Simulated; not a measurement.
Runs of the program on MnS. Symmetry: Fm-3m, No. 225, cubic system. The conventional cell has a = 5.209 Å, b = 5.209 Å, c = 5.209 Å, α = 90.00°, β = 90.00°, γ = 90.00°. Mn (site symmetry m-3m) is surrounded by 6 S at 2.60 Å. S (site symmetry m-3m) is surrounded by 6 Mn at 2.60 Å.

```csv
level,U,hubbard projectors,double counting,gap on the mesh (eV),pressure (GPa),moment (μB),relaxed volume (Å³/atom)
PBEsol+D3(BJ)-ATM,-,-,-,none,0.0,4.28,15.76
PBEsol,-,-,-,none,0.0,3.98,14.85
PBEsol+D3(BJ),-,-,-,none,0.0,4.28,15.76
LDA+U,Mn d U = 8 eV,ortho-atomic (the default),fll (the default),1.11,0.0,(a),(b)
LDA+U,Mn d U = 3 eV,ortho-atomic (the default),fll (the default),none,0.0,4.98,17.03
```

Alike in all rows: task relaxation of cell and atoms; potentials or basis built-in PAW; spin collinear, ferromagnetic start; cell relaxed; k mesh 9 × 9 × 9; cutoff (eV) 420; smearing fermi-dirac 0.05 eV.

Task: Estimate the missing entries.

Result: (a) 5.00; (b) 18.03.

Caveats: the plane-wave basis is chosen anew once the cell has moved, so the energies of steps on either side of that aren't comparable; a cell with one magnetic atom can't hold antiferromagnetic order, which such compounds often take; the PAW data sets come from PBE, with cores solved anew for the run's functional, which leaves a small shift of forces and pressure; semilocal functionals often make such compounds metallic where correlation or magnetic order opens a gap, which also shifts bond lengths (some runs); pairwise dispersion overbinds metals, which lowers pressure and volume (some runs); the magnetic or orbital state may not be the lowest (some runs); the volume moved by over 15 % (some runs).

A k mesh can miss the band edges.

A gap of «none» marks a metal or a gap under the smearing width.

Run times: 5 timed runs behind this (inputs of 2 atoms) took 6 to 30 s of wall time each (median 7.1 s), on 2 threads of Arm Neoverse V2. Of these: PBEsol cell relaxation, 6.2 s; LDA+U cell relaxation (2 runs), 6 to 7.1 s each; PBEsol+D3(BJ) cell relaxation, 30 s. Launch command: `dft run input.yaml --threads 2 --pin off --max-ram 5632MiB --backend cpu --events-out ev --progress --plain --runs-dir out`. This isn't a like-for-like benchmark. The hosts were shared, so the times are rough. The program was a development build.
